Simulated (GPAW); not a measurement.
# Pt (P6_3/mmc) in GPAW: notebook

Aim: see how the results for Pt move with the level of theory and the settings. Levels: PBEsol+D3(BJ)+ATM, PBEsol+D4. Tasks: relaxation of cell and atoms.

All numbers are computed with GPAW 26.7.0; they aren't measurements. Logs are shortened: lines on timing, memory, paths and dates and some standing lists are left out, and cuts for length are marked. The log counts tension as positive stress, the text compression.

## 1. The crystal as given

Symmetry: P6_3/mmc, No. 194, hexagonal system. The conventional cell has a = 2.761 Å, b = 2.761 Å, c = 4.792 Å, α = 90.00°, β = 90.00°, γ = 120.00°. Pt (site symmetry -6m2) has 12 Pt at 2.76 to 2.88 Å as nearest neighbours.

This isn't the form of Pt at room conditions, which is fcc.

## 2. Relaxation of cell and atoms, PBEsol+D3(BJ)+ATM

Contents of run.py:

```python
from ase import Atoms
from ase.calculators.mixing import SumCalculator
from ase.filters import FrechetCellFilter
from ase.io import write
from ase.optimize import BFGS
from dftd3.ase import DFTD3
from gpaw import GPAW, PW, setup_paths

setup_paths.insert(0, '.')

atoms = Atoms(['Pt', 'Pt'],
              cell=[[2.7606656158, 0.0, 0.0],
                    [-1.3803328079, 2.3908065546, 0.0],
                    [0.0, 0.0, 4.792134]],
              scaled_positions=[[0.3333333333, 0.6666666667, 0.25],
                                [0.6666666667, 0.3333333333, 0.75]],
              pbc=True)

calc = GPAW(mode=PW(600),
            xc='PBEsol',
            kpts={'size': (8, 8, 4), 'gamma': True},
            occupations={'name': 'fermi-dirac', 'width': 0.05},
            nbands=29,
            convergence={'density': 1e-05, 'forces': 0.0001},
            maxiter=150,
            txt='gpaw.txt')
atoms.calc = SumCalculator([calc, DFTD3(damping='d3bj', params_tweaks=dict(method='pbesol', atm=True))])
opt = BFGS(FrechetCellFilter(atoms), trajectory='relax.traj', logfile='-')
done = opt.run(fmax=0.02, steps=60)
calc.write('gs.gpw')
write('result.traj', atoms)
print('Converged:', done)
print('Cell:', atoms.cell.cellpar().round(4))
print('Volume:', round(atoms.get_volume(), 4))
print(atoms.get_scaled_positions().round(5))
```

Potentials or basis: PAW data sets generated in the run's folder for this functional, pw.

Run with:

```bash
$ gpaw-setup -f PBEsol Pt
$ OMP_NUM_THREADS=1 python run.py
```

gpaw.txt:

```text
__  _  _
 | _ |_)|_||  |
 |__||  | ||/\| - 26.7.0

Input parameters:
  mode=PW(ecut=600.0),
  convergence={'density': 1e-05, 'forces': 0.0001},
  kpts=MonkhorstPack(size=(8, 8, 4), gamma=True),
  maxiter=150,
  nbands=29,
  occupations=Occupations(name='fermi-dirac', width=0.05),
  xc=XC(name='PBEsol')

Diagonalizing LCAO Hamiltonian
Converting LCAO to pw mode

          Pt

        Pt

Atoms  # Å, Bohr magnetons
|   | symbol |         x |        y |        z |    initial magnetic moments |
|---|--------|-----------|----------|----------|-----------------------------|
| 0 |     Pt | -0.000000 | 1.593871 | 1.198033 | ( 0.0000,  0.0000,  0.0000) |
| 1 |     Pt |  1.380333 | 0.796936 | 3.594100 | ( 0.0000,  0.0000,  0.0000) |

Unit cell  # Å
| periodic |         x |        y |        z |  lengths |     angles |
|----------|-----------|----------|----------|----------|------------|
|      yes |  2.760666 | 0.000000 | 0.000000 | 2.760666 |  90.000000 |
|      yes | -1.380333 | 2.390807 | 0.000000 | 2.760666 |  90.000000 |
|      yes |  0.000000 | 0.000000 | 4.792134 | 4.792134 | 120.000000 |

Number of symmetries: 12
Symmetry operations  # r_c * U_cc + t_c -> r_c
|    | kind |            matrix            |
|----|------|------------------------------|
|  0 |  σ   |  1, 1, 0,  0,-1, 0,  0, 0, 1 |
|  1 |  S6  |  1, 1, 0, -1, 0, 0,  0, 0,-1 |
|  2 |  E   |  1, 0, 0,  0, 1, 0,  0, 0, 1 |
|  3 |  C2  |  1, 0, 0, -1,-1, 0,  0, 0,-1 |
|  4 |  C2  |  0, 1, 0,  1, 0, 0,  0, 0,-1 |
|  5 |  C3  |  0, 1, 0, -1,-1, 0,  0, 0, 1 |
|  6 |  S6  |  0,-1, 0,  1, 1, 0,  0, 0,-1 |
|  7 |  σ   |  0,-1, 0, -1, 0, 0,  0, 0, 1 |
|  8 |  σ   | -1, 0, 0,  1, 1, 0,  0, 0, 1 |
[... 170 lines left out ...]
No gap
No difference between direct/indirect transitions

Stress tensor  # eV/Ang^3
|         x |         y |        z |
|-----------|-----------|----------|
|  0.059628 | -0.000000 | 0.000000 |
| -0.000000 |  0.059628 | 0.000000 |
|  0.000000 |  0.000000 | 0.078327 |

Forces  # eV/Ang
|       x |        y |        z |
|---------|----------|----------|
| 0.00000 | -0.00000 |  0.00000 |  # Pt   0
| 0.00000 |  0.00000 | -0.00000 |  # Pt   1

Interpolating wave functions to new cell

          Pt

        Pt

Atoms  # Å, Bohr magnetons
|   | symbol |         x |        y |        z |    initial magnetic moments |
|---|--------|-----------|----------|----------|-----------------------------|
| 0 |     Pt | -0.000000 | 1.577335 | 1.183055 | ( 0.0000,  0.0000,  0.0000) |
| 1 |     Pt |  1.366013 | 0.788668 | 3.549166 | ( 0.0000,  0.0000,  0.0000) |

Unit cell  # Å
| periodic |         x |        y |        z |  lengths |     angles |
|----------|-----------|----------|----------|----------|------------|
|      yes |  2.732025 | 0.000000 | 0.000000 | 2.732025 |  90.000000 |
|      yes | -1.366013 | 2.366003 | 0.000000 | 2.732025 |  90.000000 |
|      yes |  0.000000 | 0.000000 | 4.732221 | 4.732221 | 120.000000 |

Number of symmetries: 12
Symmetry operations  # r_c * U_cc + t_c -> r_c
|    | kind |            matrix            |
|----|------|------------------------------|
|  0 |  σ   |  1, 1, 0,  0,-1, 0,  0, 0, 1 |
|  1 |  S6  |  1, 1, 0, -1, 0, 0,  0, 0,-1 |
|  2 |  E   |  1, 0, 0,  0, 1, 0,  0, 0, 1 |
|  3 |  C2  |  1, 0, 0, -1,-1, 0,  0, 0,-1 |
|  4 |  C2  |  0, 1, 0,  1, 0, 0,  0, 0,-1 |
|  5 |  C3  |  0, 1, 0, -1,-1, 0,  0, 0, 1 |
|  6 |  S6  |  0,-1, 0,  1, 1, 0,  0, 0,-1 |
|  7 |  σ   |  0,-1, 0, -1, 0, 0,  0, 0, 1 |
|  8 |  σ   | -1, 0, 0,  1, 1, 0,  0, 0, 1 |
[... 172 lines left out ...]
Stress tensor  # eV/Ang^3
|         x |         y |         z |
|-----------|-----------|-----------|
|  0.007235 | -0.000000 |  0.000000 |
| -0.000000 |  0.007235 | -0.000000 |
|  0.000000 | -0.000000 |  0.033218 |

Forces  # eV/Ang
|       x |        y |        z |
|---------|----------|----------|
| 0.00000 |  0.00000 | -0.00002 |  # Pt   0
| 0.00000 | -0.00000 |  0.00002 |  # Pt   1

Interpolating wave functions to new cell

          Pt

        Pt

Atoms  # Å, Bohr magnetons
|   | symbol |         x |        y |        z |    initial magnetic moments |
|---|--------|-----------|----------|----------|-----------------------------|
| 0 |     Pt | -0.000000 | 1.562613 | 1.165234 | ( 0.0000,  0.0000,  0.0000) |
| 1 |     Pt |  1.353262 | 0.781306 | 3.495703 | ( 0.0000,  0.0000,  0.0000) |

Unit cell  # Å
| periodic |         x |        y |         z |  lengths |     angles |
|----------|-----------|----------|-----------|----------|------------|
|      yes |  2.706525 | 0.000000 | -0.000000 | 2.706525 |  90.000000 |
|      yes | -1.353262 | 2.343919 | -0.000000 | 2.706525 |  90.000000 |
|      yes |  0.000000 | 0.000000 |  4.660936 | 4.660936 | 120.000000 |

Number of symmetries: 12
Symmetry operations  # r_c * U_cc + t_c -> r_c
|    | kind |            matrix            |
|----|------|------------------------------|
|  0 |  σ   |  1, 1, 0,  0,-1, 0,  0, 0, 1 |
|  1 |  S6  |  1, 1, 0, -1, 0, 0,  0, 0,-1 |
|  2 |  E   |  1, 0, 0,  0, 1, 0,  0, 0, 1 |
|  3 |  C2  |  1, 0, 0, -1,-1, 0,  0, 0,-1 |
|  4 |  C2  |  0, 1, 0,  1, 0, 0,  0, 0,-1 |
|  5 |  C3  |  0, 1, 0, -1,-1, 0,  0, 0, 1 |
|  6 |  S6  |  0,-1, 0,  1, 1, 0,  0, 0,-1 |
|  7 |  σ   |  0,-1, 0, -1, 0, 0,  0, 0, 1 |
|  8 |  σ   | -1, 0, 0,  1, 1, 0,  0, 0, 1 |
[... 172 lines left out ...]
Stress tensor  # eV/Ang^3
|         x |         y |         z |
|-----------|-----------|-----------|
| -0.053663 |  0.000000 | -0.000000 |
|  0.000000 | -0.053663 |  0.000000 |
|  0.000000 |  0.000000 | -0.025636 |

Forces  # eV/Ang
|        x |        y |        z |
|----------|----------|----------|
| -0.00000 |  0.00000 | -0.00001 |  # Pt   0
|  0.00000 | -0.00000 |  0.00001 |  # Pt   1

Interpolating wave functions to new cell

          Pt

        Pt

Atoms  # Å, Bohr magnetons
|   | symbol |         x |        y |        z |    initial magnetic moments |
|---|--------|-----------|----------|----------|-----------------------------|
| 0 |     Pt | -0.000000 | 1.565344 | 1.164211 | ( 0.0000,  0.0000,  0.0000) |
| 1 |     Pt |  1.355628 | 0.782672 | 3.492635 | ( 0.0000,  0.0000,  0.0000) |

Unit cell  # Å
| periodic |         x |        y |         z |  lengths |     angles |
|----------|-----------|----------|-----------|----------|------------|
|      yes |  2.711255 | 0.000000 |  0.000000 | 2.711255 |  90.000000 |
|      yes | -1.355628 | 2.348016 | -0.000000 | 2.711255 |  90.000000 |
|      yes |  0.000000 | 0.000000 |  4.656846 | 4.656846 | 120.000000 |

Number of symmetries: 12
Symmetry operations  # r_c * U_cc + t_c -> r_c
|    | kind |            matrix            |
|----|------|------------------------------|
|  0 |  σ   |  1, 1, 0,  0,-1, 0,  0, 0, 1 |
|  1 |  S6  |  1, 1, 0, -1, 0, 0,  0, 0,-1 |
|  2 |  E   |  1, 0, 0,  0, 1, 0,  0, 0, 1 |
|  3 |  C2  |  1, 0, 0, -1,-1, 0,  0, 0,-1 |
|  4 |  C2  |  0, 1, 0,  1, 0, 0,  0, 0,-1 |
|  5 |  C3  |  0, 1, 0, -1,-1, 0,  0, 0, 1 |
|  6 |  S6  |  0,-1, 0,  1, 1, 0,  0, 0,-1 |
|  7 |  σ   |  0,-1, 0, -1, 0, 0,  0, 0, 1 |
|  8 |  σ   | -1, 0, 0,  1, 1, 0,  0, 0, 1 |
[... 172 lines left out ...]
Stress tensor  # eV/Ang^3
|         x |         y |         z |
|-----------|-----------|-----------|
| -0.046452 |  0.000000 |  0.000000 |
|  0.000000 | -0.046452 |  0.000000 |
|  0.000000 |  0.000000 | -0.023318 |

Forces  # eV/Ang
|        x |        y |        z |
|----------|----------|----------|
|  0.00000 | -0.00000 | -0.00001 |  # Pt   0
| -0.00000 |  0.00000 |  0.00001 |  # Pt   1

Interpolating wave functions to new cell

          Pt

        Pt

Atoms  # Å, Bohr magnetons
|   | symbol |         x |        y |        z |    initial magnetic moments |
|---|--------|-----------|----------|----------|-----------------------------|
| 0 |     Pt | -0.000000 | 1.572169 | 1.156827 | ( 0.0000,  0.0000,  0.0000) |
| 1 |     Pt |  1.361539 | 0.786085 | 3.470486 | ( 0.0000,  0.0000,  0.0000) |

Unit cell  # Å
| periodic |         x |        y |         z |  lengths |     angles |
|----------|-----------|----------|-----------|----------|------------|
|      yes |  2.723077 | 0.000000 |  0.000000 | 2.723077 |  90.000000 |
|      yes | -1.361539 | 2.358254 | -0.000000 | 2.723077 |  90.000000 |
|      yes |  0.000000 | 0.000000 |  4.627314 | 4.627314 | 120.000000 |

Number of symmetries: 12
Symmetry operations  # r_c * U_cc + t_c -> r_c
|    | kind |            matrix            |
|----|------|------------------------------|
|  0 |  σ   |  1, 1, 0,  0,-1, 0,  0, 0, 1 |
|  1 |  S6  |  1, 1, 0, -1, 0, 0,  0, 0,-1 |
|  2 |  E   |  1, 0, 0,  0, 1, 0,  0, 0, 1 |
|  3 |  C2  |  1, 0, 0, -1,-1, 0,  0, 0,-1 |
|  4 |  C2  |  0, 1, 0,  1, 0, 0,  0, 0,-1 |
|  5 |  C3  |  0, 1, 0, -1,-1, 0,  0, 0, 1 |
|  6 |  S6  |  0,-1, 0,  1, 1, 0,  0, 0,-1 |
|  7 |  σ   |  0,-1, 0, -1, 0, 0,  0, 0, 1 |
|  8 |  σ   | -1, 0, 0,  1, 1, 0,  0, 0, 1 |
[... 172 lines left out ...]
Stress tensor  # eV/Ang^3
|         x |         y |         z |
|-----------|-----------|-----------|
| -0.034707 |  0.000000 | -0.000000 |
|  0.000000 | -0.034707 |  0.000000 |
| -0.000000 |  0.000000 | -0.028672 |

Forces  # eV/Ang
|        x |        y |        z |
|----------|----------|----------|
|  0.00000 |  0.00000 |  0.00001 |  # Pt   0
| -0.00000 | -0.00000 | -0.00001 |  # Pt   1

Interpolating wave functions to new cell

          Pt

        Pt

Atoms  # Å, Bohr magnetons
|   | symbol |         x |        y |        z |    initial magnetic moments |
|---|--------|-----------|----------|----------|-----------------------------|
| 0 |     Pt | -0.000000 | 1.573473 | 1.153386 | ( 0.0000,  0.0000,  0.0000) |
| 1 |     Pt |  1.362668 | 0.786737 | 3.460160 | ( 0.0000,  0.0000,  0.0000) |

Unit cell  # Å
| periodic |         x |        y |         z |  lengths |     angles |
|----------|-----------|----------|-----------|----------|------------|
|      yes |  2.725336 | 0.000000 |  0.000000 | 2.725336 |  90.000000 |
|      yes | -1.362668 | 2.360210 | -0.000000 | 2.725336 |  90.000000 |
|      yes |  0.000000 | 0.000000 |  4.613546 | 4.613546 | 120.000000 |

Number of symmetries: 12
Symmetry operations  # r_c * U_cc + t_c -> r_c
|    | kind |            matrix            |
|----|------|------------------------------|
|  0 |  σ   |  1, 1, 0,  0,-1, 0,  0, 0, 1 |
|  1 |  S6  |  1, 1, 0, -1, 0, 0,  0, 0,-1 |
|  2 |  E   |  1, 0, 0,  0, 1, 0,  0, 0, 1 |
|  3 |  C2  |  1, 0, 0, -1,-1, 0,  0, 0,-1 |
|  4 |  C2  |  0, 1, 0,  1, 0, 0,  0, 0,-1 |
|  5 |  C3  |  0, 1, 0, -1,-1, 0,  0, 0, 1 |
|  6 |  S6  |  0,-1, 0,  1, 1, 0,  0, 0,-1 |
|  7 |  σ   |  0,-1, 0, -1, 0, 0,  0, 0, 1 |
|  8 |  σ   | -1, 0, 0,  1, 1, 0,  0, 0, 1 |
[... 171 lines left out ...]
Stress tensor  # eV/Ang^3
|         x |         y |         z |
|-----------|-----------|-----------|
| -0.034986 |  0.000000 |  0.000000 |
|  0.000000 | -0.034986 |  0.000000 |
| -0.000000 | -0.000000 | -0.034485 |

Forces  # eV/Ang
|        x |        y |        z |
|----------|----------|----------|
|  0.00000 |  0.00000 | -0.00000 |  # Pt   0
| -0.00000 | -0.00000 |  0.00000 |  # Pt   1

Interpolating wave functions to new cell

          Pt

        Pt

Atoms  # Å, Bohr magnetons
|   | symbol |         x |        y |        z |    initial magnetic moments |
|---|--------|-----------|----------|----------|-----------------------------|
| 0 |     Pt | -0.000000 | 1.573386 | 1.152740 | ( 0.0000,  0.0000,  0.0000) |
| 1 |     Pt |  1.362592 | 0.786693 | 3.458225 | ( 0.0000,  0.0000,  0.0000) |

Unit cell  # Å
| periodic |         x |        y |         z |  lengths |     angles |
|----------|-----------|----------|-----------|----------|------------|
|      yes |  2.725184 | 0.000000 |  0.000000 | 2.725184 |  90.000000 |
|      yes | -1.362592 | 2.360079 | -0.000000 | 2.725184 |  90.000000 |
|      yes |  0.000000 | 0.000000 |  4.610965 | 4.610965 | 120.000000 |

Number of symmetries: 12
Symmetry operations  # r_c * U_cc + t_c -> r_c
|    | kind |            matrix            |
|----|------|------------------------------|
|  0 |  σ   |  1, 1, 0,  0,-1, 0,  0, 0, 1 |
|  1 |  S6  |  1, 1, 0, -1, 0, 0,  0, 0,-1 |
|  2 |  E   |  1, 0, 0,  0, 1, 0,  0, 0, 1 |
|  3 |  C2  |  1, 0, 0, -1,-1, 0,  0, 0,-1 |
|  4 |  C2  |  0, 1, 0,  1, 0, 0,  0, 0,-1 |
|  5 |  C3  |  0, 1, 0, -1,-1, 0,  0, 0, 1 |
|  6 |  S6  |  0,-1, 0,  1, 1, 0,  0, 0,-1 |
|  7 |  σ   |  0,-1, 0, -1, 0, 0,  0, 0, 1 |
|  8 |  σ   | -1, 0, 0,  1, 1, 0,  0, 0, 1 |
[... 169 lines left out ...]
Stress tensor  # eV/Ang^3
|         x |         y |         z |
|-----------|-----------|-----------|
| -0.036010 |  0.000000 |  0.000000 |
|  0.000000 | -0.036010 | -0.000000 |
|  0.000000 | -0.000000 | -0.036167 |

Forces  # eV/Ang
|       x |        y |        z |
|---------|----------|----------|
| 0.00000 | -0.00000 | -0.00003 |  # Pt   0
| 0.00000 |  0.00000 |  0.00003 |  # Pt   1

# Writing to gs.gpw (mode='')
```

Run time: 1.9 min. Hardware: 1 thread of Arm Neoverse V1, shared host; peak memory 0.25 GiB.

What came out:

```yaml
Free_energy: -15.7363 eV
Relaxed_volume: 14.83 Å³/atom
Relaxed_cell: a = 2.725 Å, b = 2.725 Å, c = 4.611 Å, α = 90.00°, β = 90.00°, γ = 120.00°
Space_group_after_relaxing_to_0.05_Å: P6_3/mmc (No. 194)
Energy_gained_by_relaxing: 55.6 meV/atom
Ionic_steps: 7
Pressure_after_relaxing: 0.0 GPa
Band_gap_on_the_k_mesh: none (metal or under the smearing width)
Dispersion_energy_per_atom: -0.648 eV
```

Step by step:
| step | energy change (eV) | largest force (eV/Å) | pressure (GPa) | volume (Å³) |
| --- | --- | --- | --- | --- |
| 1 | 0.0000 | 0.0000 | -15.81 | 31.63 |
| 2 | -0.0800 | 0.0000 | -8.08 | 30.59 |
| 3 | -0.1064 | 0.0000 | 1.26 | 29.57 |
| 4 | -0.1081 | 0.0000 | 0.39 | 29.65 |
| 5 | -0.1110 | 0.0000 | -0.55 | 29.72 |
| 6 | -0.1112 | 0.0000 | -0.22 | 29.68 |
| 7 | -0.1112 | 0.0000 | -0.03 | 29.66 |

Final structure:
```xyz
2
Lattice="2.7252 0.0000 0.0000 -1.3626 2.3601 0.0000 0.0000 0.0000 4.6110" Properties=species:S:1:pos:R:3 pbc="T T T"
Pt    0.0000    1.5734    1.1527
Pt    1.3626    0.7867    3.4582
```

Caveat: the real-space grid changes only in steps as the cell moves; pairwise dispersion overbinds metals, which lowers pressure and volume. Spin-orbit coupling is left out, which matters for the levels of Pt.

(Part 1 of 2 ends here.)
